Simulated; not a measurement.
All-electron card of LaMg

```
CELL_PARAMETERS angstrom
3.96500 0.00000 0.00000
0.00000 3.96500 0.00000
0.00000 0.00000 3.96500
ATOMIC_POSITIONS crystal
La 0.50000 0.50000 0.50000
Mg 0.00000 0.00000 0.00000
```

Atoms are numbered in the order listed.

The geometry is COD entry 9008820, unchecked; take it as a test cell.

No spin–orbit coupling, which matters for the heavy atoms here.

All numbers are computed: DFT, LDA, all-electron LAPW, scalar-relativistic; DFT, LDA, PAW with the program's default frozen-core files, scalar-relativistic.

For LAPW: a Γ-centred 10×10×10 k mesh, Fermi–Dirac smearing of 0.08 eV, basis error target 0.25 meV/atom, no spin polarisation. PAW takes a cutoff of 420 eV at this cell (files made with PBE, cores remade for this functional). The runs share mesh, smearing and spin set-up. Values come from LAPW unless marked.

* Pressure at this cell: -2.71 GPa
* Band gap: none: with an odd electron count and no spin polarisation the bands can't all be full, a metal in this set-up (spin order or a larger cell could open a gap)
* Density of states at the Fermi level (0.2 eV bin): 2.30 states/eV per cell
* Löwdin charges (with 0.24 e of the cell spilling out of the atomic basis, so their sizes and signs hang on that basis): La1 -0.79, Mg2 1.03 e
* Bader charges (from the PAW run): La1 +0.35, Mg2 -0.35 e
* Volume per atom: 210.3 bohr³

Of two timed runs behind this (inputs of 2 atoms), the shorter took 12 s of wall time and the longer 17 s, on one thread of Arm Neoverse V2. Launch command: `dft run input.yaml --threads 1 --pin off --max-ram 3072MiB --backend cpu --events-out ev --progress --plain --runs-dir out`. The hosts were shared, so the times are rough. The program was a development build.
